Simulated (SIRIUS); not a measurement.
## MgTe under changes of volume

One of the cells (33.071 Å³/atom); the others are scaled copies at fixed shape and fractional positions:

```
Te Mg
1.0
     4.54993    0.00000    0.00000
    -2.27497    3.94036    0.00000
     0.00000    0.00000    7.37854
Te Mg
2 2
Direct
  0.66667 0.33333 0.88500
  0.33333 0.66667 0.38500
  0.66667 0.33333 0.50000
  0.33333 0.66667 0.00000
```

- Program: SIRIUS 7.12.0
- Functional: PBEsol
- Potentials or basis: all-electron FP-LAPW
- Cutoff: 158 eV
- Basis: apw+lo standard
- k mesh: 7 × 7 × 4
- Occupations: fermi-dirac, width 0.05 eV
- Spin: no spin polarisation

```tsv
volume (Å³/atom)	energy over the lowest point (meV/atom)	gap on the mesh (eV)
30.477	33.31	2.72
31.126	19.32	2.62
31.774	?	?
33.071	0.00	2.35
33.720	0.07	2.26
34.368	2.76	2.18
```

Problem. What does the run at 31.774 Å³/atom give?

Solution. Energy over the lowest point 9.37 meV/atom; gap on the mesh 2.53 eV.

Worked out: A Birch-Murnaghan fit of order 3 (a polynomial in V^(-2/3)) to the other rows has its minimum at 33.39 Å³/atom with B0 = V·E''(V) = 36 GPa and B' = 3.9 at fixed shape and positions, which overstates the stiffness. It gives 9.35 meV/atom at 31.774 Å³/atom, against the run's 9.37. A straight line through the other rows of the gap, of slope -4.5 eV per unit of ln V (its deformation potential), gives 2.53 eV, against the run's 2.53.

Energies are extrapolated to zero smearing.

Caveats: spin-orbit coupling is left out, which moves the levels of the heavy elements; an odd mesh through Γ misses points on the zone boundary, where band edges often lie (some runs).

Timing: 6 timed runs behind this (PBEsol equation of state; inputs of 4 atoms) took 2.6 to 3.2 min of wall time each (median 3 min), on one thread of Arm Neoverse V2. The hosts were shared, so the times are rough.
